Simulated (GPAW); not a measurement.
Crystal: In2Se3.

```xyz
5
Lattice="3.9754 0.0000 0.0000 1.9861 3.4440 0.0000 0.0164 0.0283 9.8641" Properties=species:S:1:pos:R:3 pbc="T T T"
In    3.9765    2.2985    1.8705
In    2.0014    1.1738    7.9936
Se    3.9893    2.3226    6.6715
Se    1.9886    1.1498    3.1926
Se    0.0000    0.0000    0.0000
```

The cell comes from a database or a generator and needn't be the stable form of this composition.

Base run:

```yaml
Program: GPAW 26.7.0
Functional: PBEsol
Potentials_or_basis: PAW data sets generated in the run's folder for this functional
Cutoff: 600 eV
Basis: pw
k_mesh: 8 × 8 × 3
Occupations: fermi-dirac, width 0.05 eV
Spin: no spin polarisation
```

Its results: band gap on the k mesh 0.16 eV, indirect (least direct gap 0.51 eV); pressure -1.2 GPa; largest force 0.112 eV/Å.

The run is repeated on the same cell with these changes: k mesh from 8 × 8 × 3 to 5 × 5 × 2. What comes out?

Band gap on the k mesh 0.47 eV, indirect (least direct gap 0.75 eV); pressure -1.1 GPa; largest force 0.114 eV/Å.

Caveats: spin-orbit coupling is left out, which moves the levels of the heavy elements; an odd mesh through Γ misses points on the zone boundary, where band edges often lie (some runs); the mesh misses the band edges, which the band path finds closer together (some runs).

Not every run made on this cell is shown here.

Wall-clock times with 5 atoms in the input: PBEsol band structure, 3.9 min on one thread of Intel Xeon Platinum 8259CL (Skylake/Cascade Lake); PBEsol single point, 4.6 min on one thread of Arm Neoverse V2. This isn't a like-for-like benchmark. The hosts were shared with other jobs.
